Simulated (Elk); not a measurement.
**Core-level binding energy of Ti in TiRh**

```
Ti Rh
1.0
     0.00000    2.98800    3.35000
     2.98800    0.00000    3.35000
     2.98800    2.98800    0.00000
Ti Rh
2 2
Cartesian
  1.4940 1.4940 1.6750
  4.4820 4.4820 5.0250
  0.0000 0.0000 0.0000
  2.9880 2.9880 3.3500
```

The cell is entry 1523124 of the Crystallography Open Database, unrelaxed.

All numbers are PBE results (scalar-relativistic) from Elk 11.2.3 (with local patches), with a Γ-centred 7×7×7 k mesh, Fermi–Dirac smearing of 0.082 eV, R·Kmax = 7, lmax = 8, sphere radii Ti 2.32, Rh 2.51 bohr, no spin polarisation. Methods: all-electron APW+lo with Dirac cores.

Elk's basis wasn't converged run by run.

Part or all of an electron is taken from a core state of atom 1 (Ti) and put into the lowest empty bands, so the cell stays neutral. The hole repeats at 4.2 Å and is shared by both spins, which makes its energy higher than that of a spin-polarised hole, most of all for deep s shells.

| hole | ground-state level below the Fermi level (eV) | ΔE per electron (eV) | level below the new Fermi level (eV) | valence charge drawn into the sphere (e) |
| --- | --- | --- | --- | --- |
| 0.25 in 1s | 4862.88 | 4893.51 | 4924.29 | 0.279 |
| 0.50 in 1s | 4862.88 | 4924.11 | 4985.31 | ? |
| 1.00 in 1s | 4862.88 | 4984.83 | ? | 1.141 |

(1) What belongs in the row "0.50 in 1s", column "valence charge drawn into the sphere (e)"?

(2) Give the missing entry: row "1.00 in 1s", column "level below the new Fermi level (eV)".

(3) Which two entries should agree by Slater's transition-state argument, and do they?

## Answers

(1) 0.563.

(2) 5105.52.

(3) The level at half a hole and the energy of the whole hole: 4985.31 against 4984.83 eV, a difference of 0.48 eV. The whole hole costs 122.0 eV more than the depth of the ground-state level.

Run times: 4 timed runs behind this (inputs of 4 atoms) took 33 to 38 s of wall time each, on one thread of Arm Neoverse V1. Launch command: `OMP_NUM_THREADS=1 elk`. The hosts were shared with other jobs.
